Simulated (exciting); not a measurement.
# AlRh (Pm-3m) in exciting: reference runs

Reference runs on AlRh: the cell as given and a disturbed copy.

All numbers are computed with exciting sodium; they aren't measurements. Logs are shortened: lines on timing, memory, paths and dates and some standing lists are left out, and cuts for length are marked.

## Step 1: Starting point

Symmetry: Pm-3m, No. 221, cubic system. The conventional cell has a = 2.977 Å, b = 2.977 Å, c = 2.977 Å, α = 90.00°, β = 90.00°, γ = 90.00°. Rh (site symmetry m-3m) is surrounded by 8 Al at 2.58 Å. Al (site symmetry m-3m) has 8 Rh at 2.58 Å as nearest neighbours.

The cell comes from a database or a generator and needn't be the stable form of this composition.

## Step 2: Single point, PBEsol

Contents of input.xml:

```xml
<input>
  <title>AlRh</title>
  <structure speciespath="./" tshift="false">
    <crystal scale="1">
      <basevect>5.626324052994 0.000000000000 0.000000000000</basevect>
      <basevect>0.000000000000 5.626324052994 0.000000000000</basevect>
      <basevect>0.000000000000 0.000000000000 5.626324052994</basevect>
    </crystal>
    <species speciesfile="Rh.xml" rmt="2.3">
      <atom coord="0.500000000000 0.500000000000 0.500000000000"/>
    </species>
    <species speciesfile="Al.xml" rmt="2">
      <atom coord="0.000000000000 0.000000000000 0.000000000000"/>
    </species>
  </structure>
  <groundstate do="fromscratch" ngridk="9 9 9" rgkmax="7.8" gmaxvr="14" lmaxapw="10" lmaxmat="10" lmaxvr="8" xctype="GGA_PBE_SOL" stype="Fermi Dirac" swidth="0.00183747" nempty="14" ValenceRelativity="iora*" epsengy="1e-05" epspot="1e-05" maxscl="60" tforce="true" outputlevel="normal"/>
  <properties>
    <chargedensityplot>
      <plot3d>
        <box grid="15 15 15">
          <origin coord="0 0 0"/>
          <point coord="1 0 0"/>
          <point coord="0 1 0"/>
          <point coord="0 0 1"/>
        </box>
      </plot3d>
    </chargedensityplot>
    <elfplot>
      <plot3d>
        <box grid="15 15 15">
          <origin coord="0 0 0"/>
          <point coord="1 0 0"/>
          <point coord="0 1 0"/>
          <point coord="0 0 1"/>
        </box>
      </plot3d>
    </elfplot>
    <exccplot>
      <plot3d>
        <box grid="15 15 15">
          <origin coord="0 0 0"/>
          <point coord="1 0 0"/>
          <point coord="0 1 0"/>
          <point coord="0 0 1"/>
        </box>
      </plot3d>
    </exccplot>
  </properties>
</input>
```

Potentials or basis: all-electron LAPW+lo, shipped species files, valence relativity iora*.

Run with:

```sh
> OMP_NUM_THREADS=1 exciting_smp
```

INFO.OUT:

```text
================================================================================
EXCITING SODIUM started
[... 10 lines left out ...]

 Lattice vectors (cartesian) :
      5.6263240530      0.0000000000      0.0000000000
      0.0000000000      5.6263240530      0.0000000000
      0.0000000000      0.0000000000      5.6263240530

 Reciprocal lattice vectors (cartesian) :
      1.1167478531      0.0000000000      0.0000000000
      0.0000000000      1.1167478531      0.0000000000
      0.0000000000      0.0000000000      1.1167478531

 Unit cell volume                           :     178.1042268039
 Brillouin zone volume                      :       1.3927250234

 Species :    1 (Rh)
     parameters loaded from                 :    Rh.xml
     name                                   :    rhodium
     nuclear charge                         :     -45.00000000
     electronic charge                      :      45.00000000
     atomic mass                            :  187585.25100000
     muffin-tin radius                      :       2.30000000
     # of radial points in muffin-tin       :     400

     atomic positions (lattice) :
       1 :   0.50000000  0.50000000  0.50000000

 Species :    2 (Al)
     parameters loaded from                 :    Al.xml
     name                                   :    aluminium
     nuclear charge                         :     -13.00000000
     electronic charge                      :      13.00000000
     atomic mass                            :   49184.33493000
     muffin-tin radius                      :       2.00000000
     # of radial points in muffin-tin       :     300

     atomic positions (lattice) :
       1 :   0.00000000  0.00000000  0.00000000

 Total number of atoms per unit cell        :       2

 Spin treatment                             :    spin-unpolarised

 Number of Bravais lattice symmetries       :      48
 Number of crystal symmetries               :      48

 k-point grid                               :       9    9    9
 Total number of k-points                   :      35
 k-point set is reduced with crystal symmetries

 R^MT_min * |G+k|_max (rgkmax)              :       7.80000000
 Species with R^MT_min                      :       2 (Al)
 Maximum |G+k| for APW functions            :       3.90000000
 Maximum |G| for potential and density      :      14.00000000

 G-vector grid sizes                        :      27    27    27
 Total number of G-vectors                  :    8289

 Maximum angular momentum used for
     APW functions                          :      10
     computing H and O matrix elements      :      10
     potential and density                  :       8
     inner part of muffin-tin               :       2

 Total nuclear charge                       :     -58.00000000
 Total electronic charge                    :      58.00000000
 Total core charge                          :      32.00000000
 Total valence charge                       :      26.00000000

 Number of empty states                     :      14
 Total number of valence states             :      28

 Maximum Hamiltonian size                   :     207
 Maximum number of plane-waves              :     187
 Total number of local-orbitals             :      20

 Exchange-correlation type                  :      22
     PBEsol, Phys. Rev. Lett. 100, 136406 (2008)
     Generalised gradient approximation (GGA)

[... 20 lines left out ...]
+ SCF iteration number :    1                                                  +
++++++++++++++++++++++++++++++++++++++++++++++++++++++++++++++++++++++++++++++++
 Total energy                               :     -5011.20088501
 _______________________________________________________________
 Fermi energy                               :         0.45208400
 Kinetic energy                             :      5236.24767955
 Coulomb energy                             :    -10093.01476275
 Exchange energy                            :      -151.12368439
 Correlation energy                         :        -3.31011742

 DOS at Fermi energy (states/Ha/cell)       :        13.99284669

 Electron charges :
     core                                   :        32.00000000
     core leakage                           :         0.00143160
     valence                                :        26.00000000
     interstitial                           :         4.01169009
     charge in muffin-tin spheres :
                  atom     1    Rh          :        42.96344950
                  atom     2    Al          :        11.02486041
     total charge in muffin-tins            :        53.98830991
     total charge                           :        58.00000000

++++++++++++++++++++++++++++++++++++++++++++++++++++++++++++++++++++++++++++++++
+ SCF iteration number :    2                                                  +
++++++++++++++++++++++++++++++++++++++++++++++++++++++++++++++++++++++++++++++++
 Total energy                               :     -5024.83921633
 _______________________________________________________________
 Fermi energy                               :         0.41847751
 Kinetic energy                             :      5228.17301861
 Coulomb energy                             :    -10098.19515593
 Exchange energy                            :      -151.50450345
 Correlation energy                         :        -3.31257557

 DOS at Fermi energy (states/Ha/cell)       :         6.71575140

 Electron charges :
     core                                   :        32.00000000
     core leakage                           :         0.00142332
     valence                                :        26.00000000
     interstitial                           :         3.71549011
     charge in muffin-tin spheres :
                  atom     1    Rh          :        43.36132861
                  atom     2    Al          :        10.92318129
     total charge in muffin-tins            :        54.28450989
     total charge                           :        58.00000000
[... 354 lines left out ...]
++++++++++++++++++++++++++++++++++++++++++++++++++++++++++++++++++++++++++++++++
+ SCF iteration number :   15                                                  +
++++++++++++++++++++++++++++++++++++++++++++++++++++++++++++++++++++++++++++++++
 Total energy                               :     -5025.33780849
 _______________________________________________________________
 Fermi energy                               :         0.41281552
 Kinetic energy                             :      5227.59243033
 Coulomb energy                             :    -10098.10353517
 Exchange energy                            :      -151.51399037
 Correlation energy                         :        -3.31271328

 DOS at Fermi energy (states/Ha/cell)       :         7.03721363

 Electron charges :
     core                                   :        32.00000000
     core leakage                           :         0.00137970
     valence                                :        26.00000000
     interstitial                           :         3.71072530
     charge in muffin-tin spheres :
                  atom     1    Rh          :        43.34080175
                  atom     2    Al          :        10.94847296
     total charge in muffin-tins            :        54.28927470
     total charge                           :        58.00000000

 RMS change in effective potential (target) :  0.174485E-08  ( 0.100000E-04)
 Absolute change in total energy   (target) :  0.126130E-06  ( 0.100000E-04)
 Charge distance                   (target) :  0.279999E-09  ( 0.100000E-04)
 Abs. change in max-nonIBS-force   (target) :   0.00000      ( 0.500000E-04)

++++++++++++++++++++++++++++++++++++++++++++++++++++++++++++++++++++++++++++++++
| Convergency criteria checked for the last 2 iterations                       +
| Convergence targets achieved. Performing final SCF iteration                 +
++++++++++++++++++++++++++++++++++++++++++++++++++++++++++++++++++++++++++++++++
 Total energy                               :     -5025.33780868
 _______________________________________________________________
 Fermi energy                               :         0.41281552
 Kinetic energy                             :      5227.59243023
 Coulomb energy                             :    -10098.10353525
 Exchange energy                            :      -151.51399038
 Correlation energy                         :        -3.31271328

 DOS at Fermi energy (states/Ha/cell)       :         7.03721347

 Electron charges :
     core                                   :        32.00000000
     core leakage                           :         0.00137970
     valence                                :        26.00000000
     interstitial                           :         3.71072530
     charge in muffin-tin spheres :
                  atom     1    Rh          :        43.34080175
                  atom     2    Al          :        10.94847295
     total charge in muffin-tins            :        54.28927470
     total charge                           :        58.00000000

++++++++++++++++++++++++++++++++++++++++++++++++++++++++++++++++++++++++++++++++
+ Self-consistent loop stopped                                                 +
++++++++++++++++++++++++++++++++++++++++++++++++++++++++++++++++++++++++++++++++
 STATE.OUT is written

--------------------------------------------------------------------------------
- Writing atomic positions and forces                                          -
--------------------------------------------------------------------------------

 Atomic positions (lattice) :
 atom     1  Rh  :     0.50000000    0.50000000    0.50000000
 atom     2  Al  :     0.00000000    0.00000000    0.00000000

 Total atomic forces including IBS (cartesian) :
 atom     1  Rh  :     0.00000000    0.00000000    0.00000000
 atom     2  Al  :    -0.00000000    0.00000000    0.00000000

 Atomic force components including IBS (cartesian) :
 atom     1  Rh  :    -0.00000000    0.00000000    0.00000000   HF force
                 :     0.00000000   -0.00000000   -0.00000000   core correction
                 :     0.00000000    0.00000000   -0.00000000   IBS correction
 atom     2  Al  :     0.00000000    0.00000000    0.00000000   HF force
                 :    -0.00000000    0.00000000    0.00000000   core correction
                 :    -0.00000000   -0.00000000    0.00000000   IBS correction

********************************************************************************
[... 7 lines left out ...]
| EXCITING SODIUM stopped                                                      =
================================================================================
```

Wall time 48 s (1 thread of Intel Xeon Platinum 8488C (Sapphire Rapids), shared host); peak memory 0.13 GiB.

What came out:

```
Free energy                                       : -136746.4105 eV
Band gap on the k mesh                            : none (metal or under the smearing width)
All electrons inside the program's atomic spheres : Rh 43.34; Al 10.95 (radii Rh 2.3, Al 2.0 bohr)
```

Levels at points of the mesh, in eV from the Fermi level:
```tsv
k point	band 9	band 10	band 11	band 12	band 13	band 14	band 15	band 16	band 17	band 18
(0.00, 0.00, 0.00)	-4.93	-4.93	-1.64	-1.64	-1.64	5.10	5.10	5.10	9.75	9.75
```

Caveat: the log's total energy holds no entropy term; the free energy is that total less TS from the occupations.

## Step 3: Single point, PBEsol (atoms moved at random, drawn with an rms of 0.05 Å)

Contents of input.xml:

```xml
<input>
  <title>AlRh</title>
  <structure speciespath="./" tshift="false">
    <crystal scale="1">
      <basevect>5.626324052994 0.000000000000 0.000000000000</basevect>
      <basevect>0.000000000000 5.626324052994 0.000000000000</basevect>
      <basevect>0.000000000000 0.000000000000 5.626324052994</basevect>
    </crystal>
    <species speciesfile="Rh.xml" rmt="2.3">
      <atom coord="0.524449000000 0.522781000000 0.511015000000"/>
    </species>
    <species speciesfile="Al.xml" rmt="2">
      <atom coord="-0.007224000000 0.006391000000 0.001555000000"/>
    </species>
  </structure>
  <groundstate do="fromscratch" ngridk="9 9 9" rgkmax="7.8" gmaxvr="14" lmaxapw="10" lmaxmat="10" lmaxvr="8" xctype="GGA_PBE_SOL" stype="Fermi Dirac" swidth="0.00183747" nempty="14" ValenceRelativity="iora*" epsengy="1e-05" epspot="1e-05" maxscl="60" tforce="true" outputlevel="normal"/>
</input>
```

Potentials or basis: all-electron LAPW+lo, shipped species files, valence relativity iora*.

Run with:

```sh
> OMP_NUM_THREADS=1 exciting_smp
```

INFO.OUT:

```text
================================================================================
EXCITING SODIUM started
[... 10 lines left out ...]

 Lattice vectors (cartesian) :
      5.6263240530      0.0000000000      0.0000000000
      0.0000000000      5.6263240530      0.0000000000
      0.0000000000      0.0000000000      5.6263240530

 Reciprocal lattice vectors (cartesian) :
      1.1167478531      0.0000000000      0.0000000000
      0.0000000000      1.1167478531      0.0000000000
      0.0000000000      0.0000000000      1.1167478531

 Unit cell volume                           :     178.1042268039
 Brillouin zone volume                      :       1.3927250234

 Species :    1 (Rh)
     parameters loaded from                 :    Rh.xml
     name                                   :    rhodium
     nuclear charge                         :     -45.00000000
     electronic charge                      :      45.00000000
     atomic mass                            :  187585.25100000
     muffin-tin radius                      :       2.30000000
     # of radial points in muffin-tin       :     400

     atomic positions (lattice) :
       1 :   0.52444900  0.52278100  0.51101500

[... 483 lines left out ...]
 Correlation energy                         :        -3.31277336

 DOS at Fermi energy (states/Ha/cell)       :         6.97695883

 Electron charges :
     core                                   :        32.00000000
     core leakage                           :         0.00138102
     valence                                :        26.00000000
     interstitial                           :         3.69982047
     charge in muffin-tin spheres :
                  atom     1    Rh          :        43.34616748
                  atom     2    Al          :        10.95401206
     total charge in muffin-tins            :        54.30017953
     total charge                           :        58.00000000

++++++++++++++++++++++++++++++++++++++++++++++++++++++++++++++++++++++++++++++++
+ Self-consistent loop stopped                                                 +
++++++++++++++++++++++++++++++++++++++++++++++++++++++++++++++++++++++++++++++++
 STATE.OUT is written

--------------------------------------------------------------------------------
- Writing atomic positions and forces                                          -
--------------------------------------------------------------------------------

 Atomic positions (lattice) :
 atom     1  Rh  :     0.52444900    0.52278100    0.51101500
 atom     2  Al  :     0.99277600    0.00639100    0.00155500

 Total atomic forces including IBS (cartesian) :
 atom     1  Rh  :    -0.01196802   -0.00632003   -0.00367157
 atom     2  Al  :     0.01196802    0.00632003    0.00367157

 Atomic force components including IBS (cartesian) :
 atom     1  Rh  :    -0.05830603   -0.03065674   -0.01777563   HF force
                 :     0.05223529    0.02740411    0.01587469   core correction
                 :    -0.00589728   -0.00306741   -0.00177063   IBS correction
 atom     2  Al  :     0.05830603    0.03065674    0.01777563   HF force
                 :    -0.05223529   -0.02740411   -0.01587469   core correction
                 :     0.00589728    0.00306741    0.00177063   IBS correction

********************************************************************************
* Groundstate module stopped                                                   *
********************************************************************************

================================================================================
| EXCITING SODIUM stopped                                                      =
================================================================================
```

It took 7.4 min on 1 thread of Intel Xeon Platinum 8488C (Sapphire Rapids), shared host; peak memory 0.15 GiB.

What came out:

- Free energy: -136746.3714 eV
- Largest force: 0.721 eV/Å
- Band gap on the k mesh: none (metal or under the smearing width)
- All electrons inside the program's atomic spheres: Rh 43.35; Al 10.95 (radii Rh 2.3, Al 2.0 bohr)

Forces in eV/Å, atoms in the order of the input:
```
Rh  -0.615 -0.325 -0.189
Al   0.615  0.325  0.189
```

Levels at points of the mesh, in eV from the Fermi level:
```
           k point  band 10  band 11  band 12  band 13  band 14  band 15  band 16  band 17
(0.00, 0.00, 0.00)    -4.94    -1.67    -1.65    -1.64     5.11     5.12     5.14     9.77
```

Caveat: the log's total energy holds no entropy term; the free energy is that total less TS from the occupations.
